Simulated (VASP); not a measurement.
# MgSe (P6_3mc) in VASP: equation of state

How stiff is MgSe in PBE, and what volume does it want? The cell is scaled to several volumes.

Program: VASP 6.6.1. These are calculated values, not measurements. Logs are shortened: lines on timing, memory, paths and dates and some standing lists are left out, and cuts for length are marked.

## 1. Starting point

The structure is hexagonal, space group P6_3mc (No. 186). Conventional cell: a = 4.221 Å, b = 4.221 Å, c = 6.817 Å, α = 90.00°, β = 90.00°, γ = 120.00°. Se (site symmetry 3m) is surrounded by 4 Mg at 2.57 to 2.58 Å. Mg (site symmetry 3m) has 4 Se at 2.57 to 2.58 Å as nearest neighbours.

The cell comes from a database or a generator and needn't be the stable form of this composition.

## 2. Equation of state, PBE, 24.72 Å³/atom (volume scaled by 0.94)

Contents of INCAR:

```
  PREC = Accurate
  ENCUT = 520
  EDIFF = 1E-7
  ISMEAR = -1
  SIGMA = 0.05
  LREAL = F
  LASPH = T
  NELM = 100
  ALGO = Normal
  ISIF = 2
  LWAVE = F
  LCHARG = F
  GGA = PE
  NBANDS = 16
```

Contents of KPOINTS:

```
regular mesh
0
Gamma
  7 7 4
```

Contents of POSCAR:

```
MgSe
1.0
    4.1352906405      0.0000000000      0.0000000000
   -2.0676453203      3.5812667468      0.0000000000
    0.0000000000      0.0000000000      6.6775620933
Se Mg
2 2
Direct
    0.3333333333      0.6666666667      0.3766877600
    0.6666666667      0.3333333333      0.8766877600
    0.3333333333      0.6666666667      0.9983122400
    0.6666666667      0.3333333333      0.4983122400
```

Potentials or basis: VASP PAW PBE potentials, release 64 (Se, Mg).

On the command line:

```
cat potpaw_PBE.64/Se/POTCAR potpaw_PBE.64/Mg/POTCAR > POTCAR
mpirun -np 1 vasp_std > vasp.out
```

OUTCAR:

```text
PREC = Accurate
   ENCUT = 520
   EDIFF = 1E-7
   ISMEAR = -1
   LREAL = F
   LASPH = T
   NELM = 100
   ISIF = 2
   GGA = PE

 ion  position               nearest neighbor table
   1  0.333  0.667  0.377-   4 2.52   4 2.52   4 2.52   3 2.53
   2  0.667  0.333  0.877-   3 2.52   3 2.52   3 2.52   4 2.53
   3  0.333  0.667  0.998-   2 2.52   2 2.52   2 2.52   1 2.53
   4  0.667  0.333  0.498-   1 2.52   1 2.52   1 2.52   2 2.53

  LATTYP: Found a hexagonal cell.
 ALAT       =     4.1352906405
 C/A-ratio  =     1.6147745525

  Lattice vectors:

 A1 = (   4.1352906405,   0.0000000000,   0.0000000000)
 A2 = (  -2.0676453203,   3.5812667468,   0.0000000000)
 A3 = (   0.0000000000,   0.0000000000,   6.6775620933)

Analysis of symmetry for initial positions (statically):
=====================================================================
 Subroutine PRICEL returns:
 Original cell was already a primitive cell.

 Routine SETGRP: Setting up the symmetry group for a
 hexagonal supercell.

 Subroutine GETGRP returns: Found 12 space group operations
 (whereof  6 operations were pure point group operations)
 out of a pool of 24 trial point group operations.

The static configuration has the point symmetry C_3v.
 The point group associated with its full space group is C_6v.

Analysis of symmetry for dynamics (positions and initial velocities):
=====================================================================
 Subroutine PRICEL returns:
 Original cell was already a primitive cell.

 Routine SETGRP: Setting up the symmetry group for a
 hexagonal supercell.

 Subroutine GETGRP returns: Found 12 space group operations
 (whereof  6 operations were pure point group operations)
 out of a pool of 24 trial point group operations.

The dynamic configuration has the point symmetry C_3v.
 The point group associated with its full space group is C_6v.

 Subroutine INISYM returns: Found 12 space group operations
 (whereof  6 operations are pure point group operations),
 and found     1 'primitive' translations

----------------------------------------------------------------------------------------

                                     Primitive cell

  volume of cell :      98.8919

  direct lattice vectors                    reciprocal lattice vectors
     4.135290641  0.000000000  0.000000000     0.241820971  0.139615403  0.000000000
    -2.067645320  3.581266747  0.000000000     0.000000000  0.279230806  0.000000000
     0.000000000  0.000000000  6.677562093     0.000000000  0.000000000  0.149755253

  length of vectors
     4.135290641  4.135290641  6.677562093     0.279230806  0.279230806  0.149755253

  position of ions in fractional coordinates (direct lattice)
     0.333333333  0.666666667  0.376687760
     0.666666667  0.333333333  0.876687760
     0.333333333  0.666666667  0.998312240
     0.666666667  0.333333333  0.498312240

  ion indices of the primitive-cell ions
   primitive index   ion index
                 1           1
                 2           2
                 3           3
                 4           4

----------------------------------------------------------------------------------------

 KPOINTS: regular mesh

Automatic generation of k-mesh.
 Grid dimensions read from file:
 generate k-points for:    7    7    4

 Generating k-lattice:

  Cartesian coordinates                     Fractional coordinates (reciprocal lattice)
     0.034545853  0.019945058  0.000000000     0.142857143  0.000000000  0.000000000
     0.000000000  0.039890115  0.000000000     0.000000000  0.142857143  0.000000000
     0.000000000  0.000000000  0.037438813     0.000000000  0.000000000  0.250000000

  Length of vectors
     0.039890115  0.039890115  0.037438813

  Shift w.r.t. Gamma in fractional coordinates (k-lattice)
     0.000000000  0.000000000  0.000000000

 Subroutine IBZKPT returns following result:
 ===========================================

 Found     24 irreducible k-points:

 Following reciprocal coordinates:
            Coordinates               Weight
  0.000000  0.000000  0.000000      1.000000
  0.142857  0.000000  0.000000      6.000000
  0.285714 -0.000000  0.000000      6.000000
  0.428571 -0.000000  0.000000      6.000000
  0.142857  0.142857  0.000000      6.000000
  0.285714  0.142857  0.000000     12.000000
[... 16 lines left out ...]
  0.428571  0.142857  0.500000      6.000000
  0.285714  0.285714  0.500000      6.000000
   k-points           NKPTS =     24   k-points in BZ     NKDIM =     24   number of bands    NBANDS=     16
   number of dos      NEDOS =    301   number of ions     NIONS =      4
   total plane-waves  NPLWV =  51200
   dimension x,y,z NGX =    32 NGY =   32 NGZ =   50
   dimension x,y,z NGXF=    64 NGYF=   64 NGZF=  100
   ions per type =               2   2
   NGX,Y,Z   is equivalent  to a cutoff of  12.86, 12.86, 12.45 a.u.
   NGXF,Y,Z  is equivalent  to a cutoff of  25.73, 25.73, 24.90 a.u.
 SYSTEM =  unknown system
   PREC   = accura    normal or accurate (medium, high low for compatibility)
   ISTART =      0    job   : 0-new  1-cont  2-samecut
   ICHARG =      2    charge: 1-file 2-atom 10-const
   ISPIN  =      1    spin polarized calculation?
   LNONCOLLINEAR =      F non collinear calculations
   LSORBIT =      F    spin-orbit coupling
   LASPH  =      T    aspherical Exc in radial PAW
   ENCUT  =  520.0 eV  38.22 Ry    6.18 a.u.   7.69  7.69 12.42*2*pi/ulx,y,z
   NELM   =    100;   NELMIN=  2; NELMDL= -5     # of ELM steps
   EDIFF  = 0.1E-06   stopping-criterion for ELM
   LREAL  =      F    real-space projection
   EDIFFG = 0.1E-05   stopping-criterion for IOM
   NSW    =      0    number of steps for IOM
   IBRION =     -1    ionic relax: 0-MD 1-quasi-New 2-CG
   NFREE  =      0    steps in history (QN), initial steepest desc. (CG)
   ISIF   =      2    stress and relaxation
   ISYM   =      2    0-nonsym 1-usesym 2-fastsym
   POTIM  = 0.5000    time-step for ionic-motion
   TEBEG  =    0.0;   TEEND  =   0.0 temperature during run
   PSTRESS=    0.0 pullay stress
   NELECT =      16.0000    total number of electrons
   NUPDOWN=      -1.0000    fix difference up-down
   EMIN   =  10.00;   EMAX   =-10.00  energy-range for DOS
   EFERMI =   0.00;   METHOD = LEGACY
   ISMEAR =    -1;   SIGMA  =   0.05  broadening in eV -4-tet -1-fermi 0-gaus
   EFERMI_NEDOS =   21; number of points for ismear=-14 and -15
   IALGO  =     38    algorithm
   IMIX   =      4    mixing-type and parameters
     AMIX     =   0.40;   BMIX     =  1.00
     AMIX_MAG =   1.60;   BMIX_MAG =  1.00
  volume/ion in A,a.u.               =      24.72       166.84
  Fermi-wavevector in a.u.,A,eV,Ry     =   0.892061  1.685751 10.827150  0.795773
  Thomas-Fermi vector in A             =   2.013962
   LORBIT       =      0    0 simple, 1 ext, 2 COOP (PROOUT), +10 PAW based schemes
   GGA     = PE    functional components
   LHFCALC =     F    Hartree Fock is set to
   AEXX    =    0.0000 exact exchange contribution
   IVDW    =     0    specifies the selected vdW correction
   LEPSILON=     F    determine dielectric tensor
   LRPA    =     F    only Hartree local field effects (RPA)
 non-spin polarized calculation
  energy-cutoff  :      520.00
  volume of cell :       98.89
 maximum number of plane-waves:      2707
 NGX is ok and might be reduce to    32
   NGX = 15   NGY = 15   NGZ = 25

 number of electron      16.0000001 magnetization

 Free energy of the ion-electron system (eV)
  ---------------------------------------------------
  ext. energy  EPLUGINS =         0.00000000
  ---------------------------------------------------
  free energy    TOTEN  =       -14.94466861 eV

  energy without entropy =      -14.94466861  energy(sigma->0) =      -14.94466861

 E-fermi :   2.1418     XC(G=0):  -8.4083

 val. band max:        1.1076486214   @ k =   0.0000   0.0000   0.0000
 cond. band min:       4.0443555543   @ k =   0.0000   0.0000   0.0000
 fundamental gap:      2.9367069329
 Fermi energy:         2.1417937504

 k-point     1 :       0.0000    0.0000    0.0000
  band No.  band energies     occupation
      1     -10.7738      2.00000
      2     -10.1042      2.00000
      3      -2.3766      2.00000
      4       0.5715      2.00000
      5       0.5715      2.00000
      6       1.0417      2.00000
[... 8 lines left out ...]
     15       9.0973      0.00000
     16       9.9416      0.00000

 k-point     2 :       0.1429    0.0000    0.0000
  band No.  band energies     occupation
      1     -10.6791      2.00000
      2     -10.0560      2.00000
      3      -2.2165      2.00000
      4      -0.1187      2.00000
      5       0.2904      2.00000
      6       0.3870      2.00000
[... 8 lines left out ...]
     15       9.0280      0.00000
     16       9.3985      0.00000

 k-point     3 :       0.2857   -0.0000    0.0000
  band No.  band energies     occupation
      1     -10.4381      2.00000
      2      -9.9570      2.00000
      3      -1.8009      2.00000
      4      -1.2339      2.00000
      5      -0.7835      2.00000
      6       0.0552      2.00000
[... 8 lines left out ...]
     15       9.3902      0.00000
     16      10.2267      0.00000

 k-point     4 :       0.4286   -0.0000    0.0000
  band No.  band energies     occupation
      1     -10.1882      2.00000
      2      -9.9125      2.00000
      3      -2.0447      2.00000
      4      -1.4915      2.00000
      5      -1.0883      2.00000
      6      -0.1649      2.00000
[... 8 lines left out ...]
     15       9.8606      0.00000
     16      11.3293      0.00000
[... 324 lines left out ...]
 k-point    22 :       0.2857    0.1429    0.5000
  band No.  band energies     occupation
      1     -10.0876      2.00000
      2     -10.0876      2.00000
      3      -1.9006      2.00000
      4      -1.9006      2.00000
      5      -0.2246      2.00000
      6      -0.2246      2.00000
[... 8 lines left out ...]
     15       9.7690      0.00000
     16       9.7690      0.00000

 k-point    23 :       0.4286    0.1429    0.5000
  band No.  band energies     occupation
      1     -10.0055      2.00000
      2     -10.0055      2.00000
      3      -2.1388      2.00000
      4      -2.1388      2.00000
      5      -0.3906      2.00000
      6      -0.3906      2.00000
[... 8 lines left out ...]
     15      10.9446      0.00000
     16      10.9446      0.00000

 k-point    24 :       0.2857    0.2857    0.5000
  band No.  band energies     occupation
      1      -9.9864      2.00000
      2      -9.9864      2.00000
      3      -1.9581      2.00000
      4      -1.9581      2.00000
      5      -0.8636      2.00000
      6      -0.8636      2.00000
[... 8 lines left out ...]
     15       9.6680      0.00000
     16       9.6680      0.00000

------------------------ aborting loop because EDIFF is reached ----------------------------------------

  FORCE on cell =-STRESS in cart. coord.  units (eV):
  Direction    XX          YY          ZZ          XY          YZ          ZX
  --------------------------------------------------------------------------------------
  -------------------------------------------------------------------------------------
  Total        2.8366550      2.8366550      2.7856030     -0.0000000     -0.0000000      0.0000000
  in kB       45.9575068     45.9575068     45.1303972     -0.0000000     -0.0000000      0.0000000
  external PRESSURE =      45.6818036 kB  Pullay stress =       0.0000000 kB

 VOLUME and BASIS-vectors are now :
 -----------------------------------------------------------------------------
  energy-cutoff  :      520.00
  volume of cell :       98.89
      direct lattice vectors                 reciprocal lattice vectors
     4.135290641  0.000000000  0.000000000     0.241820971  0.139615403  0.000000000
    -2.067645320  3.581266747  0.000000000     0.000000000  0.279230806  0.000000000
     0.000000000  0.000000000  6.677562093     0.000000000  0.000000000  0.149755253

 POSITION                                       TOTAL-FORCE (eV/Angst)
 -----------------------------------------------------------------------------------
     -0.00000      2.38751      2.51536        -0.000000      0.000000      0.017906
      2.06765      1.19376      5.85414        -0.000000      0.000000      0.017906
     -0.00000      2.38751      6.66629        -0.000000      0.000000     -0.017906
      2.06765      1.19376      3.32751         0.000000     -0.000000     -0.017906
 -----------------------------------------------------------------------------------
    total drift:                               -0.000000     -0.000000     -0.000990

  FREE ENERGIE OF THE ION-ELECTRON SYSTEM (eV)
  ---------------------------------------------------
  free  energy   TOTEN  =       -14.9446686143 eV

  energy  without entropy=      -14.9446686143  energy(sigma->0) =      -14.94466861
```

Wall time 41 s (1 thread of Intel Xeon Platinum 8375C at 2.90GHz (Ice Lake), shared host); peak memory 0.22 GiB.

Results:

```yaml
Free_energy: -14.9447 eV
Pressure: 4.6 GPa
Largest_force: 0.018 eV/Å
Band_gap_on_the_k_mesh: 2.94 eV, direct
```

## 3. Equation of state, PBE, 25.25 Å³/atom (volume scaled by 0.96)

INCAR, as its differences from that of step 2:

```diff
@@ -7,3 +7,3 @@
   LASPH = T
-  NELM = 100
+  NELM = 60
   ALGO = Normal
```

KPOINTS is that of step 2.

Contents of POSCAR:

```
MgSe
1.0
    4.1644133651      0.0000000000      0.0000000000
   -2.0822066826      3.6064877661      0.0000000000
    0.0000000000      0.0000000000      6.7245887279
Se Mg
2 2
Direct
    0.3333333333      0.6666666667      0.3766877600
    0.6666666667      0.3333333333      0.8766877600
    0.3333333333      0.6666666667      0.9983122400
    0.6666666667      0.3333333333      0.4983122400
```

Potentials or basis: VASP PAW PBE potentials, release 64 (Se, Mg).

On the command line:

```
cat potpaw_PBE.64/Se/POTCAR potpaw_PBE.64/Mg/POTCAR > POTCAR
mpirun -np 1 vasp_std > vasp.out
```

Wall time 50 s (1 thread of Intel Xeon Platinum 8375C at 2.90GHz (Ice Lake), shared host); peak memory 0.23 GiB.

It converged, with:

* Free energy: -14.9960 eV
* Pressure: 3.3 GPa
* Largest force: 0.015 eV/Å
* Band gap on the k mesh: 2.84 eV, direct

## 4. Equation of state, PBE, 25.78 Å³/atom (volume scaled by 0.98)

Contents of INCAR:

```
SYSTEM = MgSe
ALGO = Normal
EDIFF = 1E-7
ENCUT = 520
GGA = PE
ISIF = 2
ISMEAR = -1
LASPH = .True.
LCHARG = .False.
LREAL = .False.
LWAVE = .False.
NBANDS = 16
NELM = 60
PREC = Accurate
SIGMA = 0.05
```

Contents of KPOINTS:

```
k-points
0
Gamma
  7 7 4
  0 0 0
```

Contents of POSCAR:

```
MgSe
1.0
    4.1931343649      0.0000000000      0.0000000000
   -2.0965671825      3.6313608815      0.0000000000
    0.0000000000      0.0000000000      6.7709666674
Se Mg
2 2
Direct
    0.3333333333      0.6666666667      0.3766877600
    0.6666666667      0.3333333333      0.8766877600
    0.3333333333      0.6666666667      0.9983122400
    0.6666666667      0.3333333333      0.4983122400
```

On the command line:

```
cat potpaw_PBE.64/Se/POTCAR potpaw_PBE.64/Mg/POTCAR > POTCAR
mpirun -np 1 vasp_std > vasp.out
```

Run time: 45 s. Hardware: 1 thread of Intel Xeon Platinum 8375C at 2.90GHz (Ice Lake), shared host; peak memory 0.23 GiB.

The run converged. Its results:

- Free energy: -15.0313 eV
- Pressure: 2.1 GPa
- Largest force: 0.013 eV/Å
- Band gap on the k mesh: 2.75 eV, direct

## 5. Equation of state, PBE, 26.83 Å³/atom (volume scaled by 1.02)

Contents of INCAR:

```
ALGO = Normal
EDIFF = 1E-7
ENCUT = 520
GGA = PE
ISIF = 2
ISMEAR = -1
LASPH = True
LCHARG = False
LREAL = False
LWAVE = False
NBANDS = 16
NELM = 80
PREC = Accurate
SIGMA = 0.05
```

Contents of KPOINTS:

```
k-points
0
Gamma
  7 7 4
```

Contents of POSCAR:

```
MgSe
1.0
    4.2494247646      0.0000000000      0.0000000000
   -2.1247123823      3.6801097976      0.0000000000
    0.0000000000      0.0000000000      6.8618629723
Se Mg
2 2
Direct
    0.3333333333      0.6666666667      0.3766877600
    0.6666666667      0.3333333333      0.8766877600
    0.3333333333      0.6666666667      0.9983122400
    0.6666666667      0.3333333333      0.4983122400
```

On the command line:

```
cat potpaw_PBE.64/Se/POTCAR potpaw_PBE.64/Mg/POTCAR > POTCAR
mpirun -np 1 vasp_std > vasp.out
```

Wall time 50 s (1 thread of Intel Xeon Platinum 8375C at 2.90GHz (Ice Lake), shared host); peak memory 0.24 GiB.

The run converged. Its results:

```yaml
Free_energy: -15.0600 eV
Pressure: 0.1 GPa
Largest_force: 0.008 eV/Å
Band_gap_on_the_k_mesh: 2.57 eV, direct
```

## 6. Equation of state, PBE, 27.35 Å³/atom (volume scaled by 1.04)

Contents of INCAR:

```
PREC     = Accurate       # precision mode
ENCUT    = 520            # plane-wave cutoff, eV
EDIFF    = 1E-7           # SCF threshold, eV
ISMEAR   = -1             # smearing method
SIGMA    = 0.05           # smearing width, eV
LREAL    = F              # projectors in reciprocal space
LASPH    = T              # aspherical terms in the spheres
NELM     = 60             # most SCF steps
ALGO     = Normal         # electronic algorithm
ISIF     = 2              # what is computed and relaxed
LWAVE    = F              # write WAVECAR
LCHARG   = F              # write CHGCAR
GGA      = PE             # functional
NBANDS   = 16             # bands
```

Contents of KPOINTS:

```
regular mesh
0
Gamma
  7 7 4
```

Contents of POSCAR:

```
MgSe
1.0
    4.2770192051      0.0000000000      0.0000000000
   -2.1385096026      3.7040072841      0.0000000000
    0.0000000000      0.0000000000      6.9064217727
Se Mg
2 2
Direct
    0.3333333333      0.6666666667      0.3766877600
    0.6666666667      0.3333333333      0.8766877600
    0.3333333333      0.6666666667      0.9983122400
    0.6666666667      0.3333333333      0.4983122400
```

Potentials or basis: VASP PAW PBE potentials, release 64 (Se, Mg).

On the command line:

```
cat potpaw_PBE.64/Se/POTCAR potpaw_PBE.64/Mg/POTCAR > POTCAR
mpirun -np 1 vasp_std > vasp.out
```

It took 78 s on 1 thread of Intel Xeon Platinum 8375C at 2.90GHz (Ice Lake), shared host; peak memory 0.24 GiB.

Results (log left out):

```
Free energy            : -15.0560 eV
Pressure               : -0.7 GPa
Largest force          : 0.006 eV/Å
Band gap on the k mesh : 2.49 eV, direct
```

## 7. Equation of state, PBE, 27.88 Å³/atom (volume scaled by 1.06)

Contents of INCAR:

```
PREC = Accurate
ENCUT = 520
EDIFF = 1E-7
ISMEAR = -1
SIGMA = 0.05
LREAL = False
LASPH = True
NELM = 100
ALGO = Normal
ISIF = 2
LWAVE = False
LCHARG = False
GGA = PE
NBANDS = 16
```

KPOINTS is that of step 6.

Contents of POSCAR:

```
MgSe
1.0
    4.3042621001      0.0000000000      0.0000000000
   -2.1521310501      3.7276003233      0.0000000000
    0.0000000000      0.0000000000      6.9504129063
Se Mg
2 2
Direct
    0.3333333333      0.6666666667      0.3766877600
    0.6666666667      0.3333333333      0.8766877600
    0.3333333333      0.6666666667      0.9983122400
    0.6666666667      0.3333333333      0.4983122400
```

On the command line:

```
cat potpaw_PBE.64/Se/POTCAR potpaw_PBE.64/Mg/POTCAR > POTCAR
mpirun -np 1 vasp_std > vasp.out
```

It took 61 s on 1 thread of Intel Xeon Platinum 8375C at 2.90GHz (Ice Lake), shared host; peak memory 0.24 GiB.

The run converged. Its results:

```
Free energy            : -15.0413 eV
Pressure               : -1.5 GPa
Largest force          : 0.005 eV/Å
Band gap on the k mesh : 2.41 eV, direct
```

## 8. Equation of state, PBE

Potentials or basis: VASP PAW PBE potentials, release 64 (Se, Mg).

This step only gathers the single runs of the series.

What came out:

- Equilibrium volume: 26.90 Å³/atom
- Bulk modulus at fixed shape and positions: 45 GPa
- Pressure derivative of the bulk modulus: 4.1

Energy against volume, from the lowest point:
| volume (Å³/atom) | energy (meV/atom) |
| --- | --- |
| 24.723 | 28.84 |
| 25.249 | 16.01 |
| 25.775 | 7.17 |
| 26.301 | 1.95 |
| 26.827 | 0.00 |
| 27.353 | 1.00 |
| 27.879 | 4.67 |

Caveat: the cell was scaled at fixed shape and fractional positions, which overstates the stiffness of a crystal with free parameters, most of all of layers and chains.
